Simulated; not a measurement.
# AlSn (P1) in the unnamed code: convergence with wavefunction cutoff

Aim: find how far wavefunction cutoff must go before the results for AlSn settle, at PBE. This setting moves, with any that are tied to it; all else stays.

Everything below comes from runs of the unnamed code. Logs are shortened: lines on timing, memory, paths and dates and some standing lists are left out, and cuts for length are marked.

### Step 1. The cell of the first run

The typed cell holds 2 atoms: a = 4.198 Å, b = 4.198 Å, c = 3.307 Å, α = 90.00°, β = 90.00°, γ = 120.00°.

The cell comes from a database or a generator and needn't be the stable form of this composition.

The cell isn't the ideal one: atoms moved at random, drawn with an rms of 0.05 Å.

### Step 2. With wavefunction cutoff 400 eV

File input.yaml:

```yaml
crystal:
  lattice:
    - [4.1981056157, 0.0, 0.0]
    - [-2.0990528078, 3.6356661109, 0.0]
    - [0.0, 0.0, 3.306847]
  atoms:
    - { symbol: Sn, position: [0.331463, 0.66059, 0.495865] }
    - { symbol: Al, position: [0.005642, 0.004275, -0.005453] }
hamiltonian:
  xc: pbe
  pseudopotentials: { kind: paw, source: jth }
kpoints:
  mp_grid: { grid: [5, 5, 6] }
scf:
  occupations: { method: gaussian, width: 0.05 }
output:
  forces: true
  stress: true
  eigenvalues: true
basis:
  ecutwfc: "400 eV"
```

Potentials or basis: JTH PAW.

Command:

```sh
dft run input.yaml --threads 2 --pin off --max-ram 5632MiB --backend cpu --events-out ev --progress --plain --runs-dir out
```

Log:

```text
Warning: basis.ecutwfc = 400 eV is below the records' recommended 6600 eV, and the density's cutoff is lower with it unless basis.ecutrho_ratio is high enough to keep the records' density cutoff: compare with a run at a higher cutoff
Warning: the checks of this Sn dataset prove no rule for summing its radial tables, as where they were carried onto another mesh than they were made on, and Gregory's rule is taken, under which a leading mesh point left out moves its sums only by what lay on the interval it spanned. That does not make them correct, and they differ from Quantum ESPRESSO's on this file; a re-export a fraction of a mesh step off can move them. hamiltonian.pseudopotentials.radial_quadrature: simpson_from_first_knot sums it by `pw.x`'s rule; on a PAW file no value gives `pw.x`'s numbers. What more to know: hamiltonian.pseudopotentials.radial_quadrature, in the input reference
Warning: the checks of this Al dataset prove no rule for summing its radial tables, as where they were carried onto another mesh than they were made on, and Gregory's rule is taken, under which a leading mesh point left out moves its sums only by what lay on the interval it spanned. That does not make them correct, and they differ from Quantum ESPRESSO's on this file; a re-export a fraction of a mesh step off can move them. hamiltonian.pseudopotentials.radial_quadrature: simpson_from_first_knot sums it by `pw.x`'s rule; on a PAW file no value gives `pw.x`'s numbers. What more to know: hamiltonian.pseudopotentials.radial_quadrature, in the input reference
Warning: RAYON_NUM_THREADS=2 ignored (pool sized by the plan → 2); use --threads N
Engine: dft, x86_64-unknown-linux-gnu
Pseudopotentials: kind: paw
Pseudopotential: Sn, paw, valence charge 14, recommended cutoff 6600 eV (normal), Sn.paw
Pseudopotential: Al, paw, valence charge 3, recommended cutoff 570 eV (normal), Al.paw
Functional definition: PBE
  parameter kappa = 0.804
  parameter beta = 0.06672455060314922
  exchange = pbe_x(kappa = kappa, mu = beta*pi^2/3)
  correlation = pbe_c(beta = beta)
Crystal: 2 atoms, lattice volume = 50.472 Å³
Basis set: ecut = 400 eV, 899 PW (Γ), exchange–correlation on 60×60×48 points (8 copies of the dense FFT grid, shifted against one another)
Bands: 13, of which v1, the nominal top of the filled ones, is band 9 counted from 1 (8 counted from 0)
Symmetry: 1 space group operations
Space group: P1 (ITA 1), of the structure as read, at distance tolerance 3.7e-5 Å
k-points: 76 of 150 (time reversal used)
Non-local potential: Sn, projectors of the file, l = 0: 2, l = 1: 2, l = 2: 2
Non-local potential: Al, projectors of the file, l = 0: 2, l = 1: 2
PAW form: soft (Blöchl's): semilocal exchange-correlation on the pseudo side does not see the compensation charge
PAW one-centre angular grid: Sn, 590 points (default); XC on 96 Gauss nodes
PAW one-centre angular grid: Al, 110 points (default); XC on 64 Gauss nodes
Initial density: superposition of atomic densities (chi_scale 0.1, normalization cell, long waves kept (reshape's long-wave potential 0.00 eV rms))
Initial wavefunctions: pseudopotential atomic-orbital guess
Functional: x = pbe(κ = 0.804, μ = 0.2195149727645171), c = pbe(β = 0.06672455060314922)
SCF iter   1: F=—  HF=-6551.337349 eV  |F-HF|=—  |Δ(HF+E_count)|=         —  Δρ=1.84e-2  dr2=2.00e-1  ethr=3.10e-3  ⟨swp⟩=7.9  Hψ=7891  notcnv=0
preconditioner: auto → none  [metal: Δε(μ)=0.027 eV  Ē_g=17.980 eV  σ=0.050 eV  W_gap=0.28  n_scr=8 (ndim 8)  ℏωp=21.6 eV  f_vac=0.002  D(μ)=1.63/eV (n_scr^D=8)  sad-step TF]
SCF iter   2: F=—  HF=-6551.315942 eV  |F-HF|=—  |Δ(HF+E_count)|=   2.14e-2  Δρ=1.19e-2  dr2=8.37e-2  ethr=1.18e-3  ⟨swp⟩=1.6  Hψ=1672  notcnv=0  defer=5
SCF iter   3: F=—  HF=-6551.303687 eV  |F-HF|=—  |Δ(HF+E_count)|=   1.23e-2  Δρ=1.69e-3  dr2=2.61e-3  ethr=4.92e-4  ⟨swp⟩=2.9  Hψ=1519  notcnv=0  defer=42
SCF iter   4: F=—  HF=-6551.303194 eV  |F-HF|=—  |Δ(HF+E_count)|=   4.93e-4  Δρ=7.46e-4  dr2=3.37e-4  ethr=1.54e-5  ⟨swp⟩=2.1  Hψ=1844  notcnv=0  defer=43
SCF iter   5: F=—  HF=-6551.303165 eV  |F-HF|=—  |Δ(HF+E_count)|=   2.94e-5  Δρ=3.22e-4  dr2=3.63e-5  ethr=1.98e-6  ⟨swp⟩=2.1  Hψ=1185  notcnv=0  defer=43
SCF iter   6: F=—  HF=-6551.303171 eV  |F-HF|=—  |Δ(HF+E_count)|=   6.45e-6  Δρ=5.70e-5  dr2=1.40e-6  ethr=2.14e-7  ⟨swp⟩=3.0  Hψ=1691  notcnv=0  defer=43
SCF iter   7: F=-6551.303171 eV  HF=-6551.303171 eV  |F-HF|=2.82e-8  |Δ(HF+E_count)|=   3.13e-8  Δρ=9.35e-6  dr2=5.18e-8  ethr=5.88e-10  ⟨swp⟩=7.1  Hψ=5640  notcnv=0
SCF 1 converged in 7 iterations: F = -6551.303171 eV  dr2 = 5.18e-8
SCF converged after 7 iterations
Free energy (F): -6551.303171 eV
Harris-Foulkes:  -6551.303171 eV  (|F-HF|=2.82e-8)
Internal energy: -6551.301315 eV  (E = F + TS)
E sigma→0 (E₀):  -6551.302243 eV
Entropy (-TS):   -0.001856 eV (-0.928 meV/atom)
Fermi energy:    7.595455 eV
--- Per-component energies (eV) ---
  E_band       = -112.880027
  E_kinetic    = 339.581930
  E_local      = -2075.287723  (includes V_loc(G=0)·N_el)
  E_nonlocal   = 783.270288
  E_hartree    = 798.206624
  E_xc         = -215.032754
  E_vxc        = -152.719627  (∫ρ·V_xc dr)
  E_paw        = -4936.724535  (= ΣΔE_a)
  E_vpaw       = -604.123480  (= ΣTr[D̂ρ^β])
  E_aug_tail   = -0.007367  (compensation charges beyond the density's cutoff)
  E_ewald      = -1245.307779
  E_smearing   = -0.001856  (= −TS)
  E_closure    = 0.000000  (closes the sum)
  Σ components = -6551.303171   (vs F -6551.303171, Δ=0.00e0)
--- Forces (eV/Å), atoms counted from 1 ---
  atom   1  Sn     0.01942260     0.14714502    -0.00487472
  atom   2  Al    -0.01947310    -0.14713848     0.00487262
  max |Σ_I F_I| component: 5.05e-5 eV/Å
--- Stress (GPa, compression-positive) ---
       -0.472563      -0.111403      -0.001061
       -0.111403       0.543044      -0.005173
       -0.001061      -0.005173       0.019151
  P = ⅓ Tr σ = 0.0299 GPa (0.299 kbar)
--- Band table (eV; the first three rows and the last of 76) ---
  k-point 0: bands = ["-13.7567", "-13.6214", "-13.6205", "-13.6191", "-13.6189", "-2.8415", "7.3176", "7.4778", "8.3039", "10.2131", "10.6585", "10.8530", "12.8195"]
  k-point 1: bands = ["-13.7123", "-13.6378", "-13.6368", "-13.6171", "-13.6168", "-2.4524", "6.9874", "7.7260", "7.8845", "8.8774", "10.9621", "11.1546", "13.9578"]
  k-point 2: bands = ["-13.6702", "-13.6690", "-13.6232", "-13.6130", "-13.6127", "-1.2901", "3.6393", "8.8935", "9.0442", "9.8386", "11.6678", "11.8131", "13.8202"]
  k-point 75: bands = ["-13.7053", "-13.6430", "-13.6399", "-13.6163", "-13.6046", "-1.2912", "3.1378", "5.3184", "8.2965", "11.4169", "11.5780", "12.4059", "14.2770"]
```

Wall time 3 s (2 threads of Intel Xeon at 2.70GHz, shared host); peak memory 0.34 GiB.

Results:

```yaml
Free_energy: -6551.3032 eV
Pressure: 0.0 GPa
Largest_force: 0.149 eV/Å
Band_gap_on_the_k_mesh: none (metal or under the smearing width)
```

### Step 3. With wavefunction cutoff 500 eV

Changes to input.yaml since step 2:

```diff
@@ -20,2 +20,2 @@
 basis:
-  ecutwfc: "400 eV"
+  ecutwfc: "500 eV"
```

Potentials or basis: JTH PAW.

Command:

```sh
dft run input.yaml --threads 2 --pin off --max-ram 5632MiB --backend cpu --events-out ev --progress --plain --runs-dir out
```

Run time: 4.6 s. Hardware: 2 threads of Intel Xeon at 2.70GHz, shared host; peak memory 0.37 GiB.

Results:

```
Free energy            : -6551.3445 eV
Pressure               : 0.0 GPa
Largest force          : 0.148 eV/Å
Band gap on the k mesh : none (metal or under the smearing width)
```

### Step 4. With wavefunction cutoff 600 eV

Changes to input.yaml since step 3:

```diff
@@ -20,2 +20,2 @@
 basis:
-  ecutwfc: "500 eV"
+  ecutwfc: "600 eV"
```

Command:

```sh
dft run input.yaml --threads 2 --pin off --max-ram 5632MiB --backend cpu --events-out ev --progress --plain --runs-dir out
```

Run time: 5.6 s. Hardware: 2 threads of Intel Xeon at 2.70GHz, shared host; peak memory 0.4 GiB.

What came out:

```
Free energy            : -6551.3562 eV
Pressure               : 0.0 GPa
Largest force          : 0.149 eV/Å
Band gap on the k mesh : none (metal or under the smearing width)
```

### Step 5. With wavefunction cutoff 700 eV

Changes to input.yaml since step 4:

```diff
@@ -20,2 +20,2 @@
 basis:
-  ecutwfc: "600 eV"
+  ecutwfc: "700 eV"
```

Command:

```sh
dft run input.yaml --threads 2 --pin off --max-ram 5632MiB --backend cpu --events-out ev --progress --plain --runs-dir out
```

Run time: 5.7 s. Hardware: 2 threads of Intel Xeon at 2.70GHz, shared host; peak memory 0.44 GiB.

What came out:

- Free energy: -6551.3662 eV
- Pressure: 0.0 GPa
- Largest force: 0.149 eV/Å
- Band gap on the k mesh: none (metal or under the smearing width)

### Step 6. With wavefunction cutoff 850 eV

Changes to input.yaml since step 5:

```diff
@@ -20,2 +20,2 @@
 basis:
-  ecutwfc: "700 eV"
+  ecutwfc: "850 eV"
```

Potentials or basis: JTH PAW.

Command:

```sh
dft run input.yaml --threads 2 --pin off --max-ram 5632MiB --backend cpu --events-out ev --progress --plain --runs-dir out
```

Wall time 7.5 s (2 threads of Intel Xeon at 2.70GHz, shared host); peak memory 0.48 GiB.

The run converged. Its results:

| Property | Result |
| --- | --- |
| Free energy | -6551.3851 eV |
| Pressure | 0.0 GPa |
| Largest force | 0.149 eV/Å |
| Band gap on the k mesh | none (metal or under the smearing width) |

### Step 7. With wavefunction cutoff 1000 eV

Changes to input.yaml since step 6:

```diff
@@ -20,2 +20,2 @@
 basis:
-  ecutwfc: "850 eV"
+  ecutwfc: "1000 eV"
```

Command:

```sh
dft run input.yaml --threads 2 --pin off --max-ram 5632MiB --backend cpu --events-out ev --progress --plain --runs-dir out
```

It took 9.6 s on 2 threads of Intel Xeon at 2.70GHz, shared host; peak memory 0.55 GiB.

It converged, with:

```
Free energy            : -6551.3871 eV
Pressure               : 0.0 GPa
Largest force          : 0.149 eV/Å
Band gap on the k mesh : none (metal or under the smearing width)
```

### Step 8. With wavefunction cutoff 1200 eV

Changes to input.yaml since step 7:

```diff
@@ -20,2 +20,2 @@
 basis:
-  ecutwfc: "1000 eV"
+  ecutwfc: "1200 eV"
```

Command:

```sh
dft run input.yaml --threads 2 --pin off --max-ram 5632MiB --backend cpu --events-out ev --progress --plain --runs-dir out
```

It took 13 s on 2 threads of Intel Xeon at 2.70GHz, shared host; peak memory 0.62 GiB.

It converged, with:

| Property | Result |
| --- | --- |
| Free energy | -6551.3951 eV |
| Pressure | 0.0 GPa |
| Largest force | 0.149 eV/Å |
| Band gap on the k mesh | none (metal or under the smearing width) |

### Step 9. With wavefunction cutoff 1400 eV

Changes to input.yaml since step 8:

```diff
@@ -20,2 +20,2 @@
 basis:
-  ecutwfc: "1200 eV"
+  ecutwfc: "1400 eV"
```

Potentials or basis: JTH PAW.

Command:

```sh
dft run input.yaml --threads 2 --pin off --max-ram 5632MiB --backend cpu --events-out ev --progress --plain --runs-dir out
```

Wall time 15 s (2 threads of Intel Xeon at 2.70GHz, shared host); peak memory 0.64 GiB.

It converged, with:

- Free energy: -6551.3988 eV
- Pressure: 0.0 GPa
- Largest force: 0.149 eV/Å
- Band gap on the k mesh: none (metal or under the smearing width)

### Step 10. With wavefunction cutoff 1700 eV

Changes to input.yaml since step 9:

```diff
@@ -20,2 +20,2 @@
 basis:
-  ecutwfc: "1400 eV"
+  ecutwfc: "1700 eV"
```

Command:

```sh
dft run input.yaml --threads 2 --pin off --max-ram 5632MiB --backend cpu --events-out ev --progress --plain --runs-dir out
```

Wall time 22 s (2 threads of Intel Xeon at 2.70GHz, shared host); peak memory 0.76 GiB.

It converged, with:

- Free energy: -6551.4256 eV
- Pressure: 0.0 GPa
- Largest force: 0.149 eV/Å
- Band gap on the k mesh: none (metal or under the smearing width)

### Step 11. The series at a glance

```
wavefunction cutoff  energy less the tightest run, at zero smearing (meV/atom)  SCF cycles  CPU time (s)  peak memory (GiB)
             400 eV                                                      61.21           7           5.5               0.34
             500 eV                                                      40.54           7           8.8               0.37
             600 eV                                                      34.71           7           8.6                0.4
             700 eV                                                      29.70           7            11               0.44
             850 eV                                                      20.25           7            14               0.48
            1000 eV                                                      19.26           7            19               0.55
            1200 eV                                                      15.21           7            25               0.62
            1400 eV                                                      13.38           7            29               0.64
            1700 eV                                                       0.00           7            42               0.76
```

Not settled before the last step: the energy (to 1 meV/atom). The tightest run that finished is the yardstick and may itself not be fully converged.

Caveats: the cutoff lies under the one recommended for these potentials.
